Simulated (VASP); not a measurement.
Here is a VASP 6.6.1 calculation.

File INCAR:

```
ALGO     = Fast           # electronic algorithm
EDIFF    = 1E-6           # SCF threshold, eV
ENCUT    = 520            # plane-wave cutoff, eV
GGA      = PE             # functional
ISIF     = 2              # what is computed and relaxed
ISMEAR   = -1             # smearing method
ISPIN    = 2              # spin polarisation
LASPH    = T              # aspherical terms in the spheres
LCHARG   = T              # write CHGCAR
LELF     = T              # ELF
LMAXMIX  = 4              # l up to which the mixer works
LORBIT   = 11             # projections on sites
LREAL    = F              # projectors in reciprocal space
LVHAR    = T            
LWAVE    = F              # write WAVECAR
MAGMOM   = 0 3 3 3        # initial moments
NBANDS   = 26             # bands
NELM     = 150            # most SCF steps
PREC     = Accurate       # precision mode
SIGMA    = 0.05           # smearing width, eV
```

The input KPOINTS:

```
k-points
0
Gamma
  9 9 9
```

The input POSCAR:

```
AlFe3
1.0
    0.0000000000      2.8871421494      2.8871421494
    2.8871421494      0.0000000000      2.8871421494
    2.8871421494      2.8871421494      0.0000000000
Al Fe
1 3
Direct
    0.0000000000      0.0000000000      0.0000000000
    0.5000000000      0.5000000000      0.5000000000
    0.2500000000      0.2500000000      0.2500000000
    0.7500000000      0.7500000000      0.7500000000
```

Potentials or basis: VASP PAW PBE potentials, release 64 (Al, Fe).

Run with:

```sh
$ cat potpaw_PBE.64/Al/POTCAR potpaw_PBE.64/Fe/POTCAR > POTCAR
$ mpirun -np 1 vasp_std > vasp.out
```

Estimate the site moments.

Al -0.06; Fe +2.39, +1.94 μB.

Estimate the net moment.

6.08 μB per cell.

Run time: the PBE single point behind this (4 atoms in its input) took 2.2 min on one MPI rank of Intel Xeon Platinum 8259CL (Skylake/Cascade Lake). The host was shared, so the time is rough.
